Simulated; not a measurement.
The elements of this relaxed trial crystal are hidden behind letters.

```
lattice vectors (Å)
   4.8170    0.0000    0.0000
  -2.4085    4.1717    0.0000
   0.0000    0.0000    4.0528
fractional positions
X 0.3333 0.6667 0.5000
X 0.6667 0.3333 0.5000
X 0.0000 0.0000 0.0000
Z 0.0000 0.0000 0.5000
```

All numbers below come from DFT PBE, scalar-relativistic, plane waves, PAW. Cutoff 420 eV, Γ-centred 12×12×12 mesh (4-atom cell), Gaussian smearing of 0.10 eV, no spin polarisation.

```
Space group                                 : P6/mmm (No. 191)
Conventional cell                           : a = 4.817 Å, c = 4.053 Å
Volume per atom                             : 20.36 Å³
Density                                     : 5.91 g/cm³
Energy over the elements                    : −0.40 eV/atom
Gap on the 12×12×12 mesh of the 4-atom cell : 0 eV (a metal)
```

Energies are uncorrected and count from the elements' standard states at the same level.

Q: X is a d-block element of period 5 and Z is a p-block element of period 2. Which elements are they?

A: X = Zr, Z = O, so the formula is Zr3O. Density times volume gives a mean mass of 5.91 × 20.36/1.6605 = 72.5 u per atom, and this set has 72.4 u. Zr on a site of symmetry -6m2 has 3 O at 2.78 Å, 3 Zr at 2.78 Å and 6 Zr at 3.44 Å; Zr on a site of symmetry 6/mmm is surrounded by 2 O at 2.03 Å and 12 Zr at 3.44 Å; O has 2 Zr at 2.03 Å and 6 Zr at 2.78 Å. Other sets within the hints have nearly the same mass, so mass alone doesn't settle it; this one was computed.

A structure relaxed within its symmetry needn't be a true minimum. Another cell of Zr3O relaxed alike, in P6_322 (a cell as deposited in COD), lies 0.99 eV/atom lower, so this cell isn't the stable form at this level.

Wall times, where recorded: PBE single point (2 runs, 4 atoms), 2.2 to 11 s each; PBE cell relaxation (3 runs, 4 to 8 atoms), 19 s to 4.5 min each. They ran on one thread of Arm Neoverse V2. Launch command: `dft run input.yaml --threads 1 --pin off --max-ram 2560MiB --backend cpu --events-out ev --progress --plain --runs-dir out`. The times give a sense of scale, and aren't a controlled comparison. The hosts were shared, and the program was a development build.
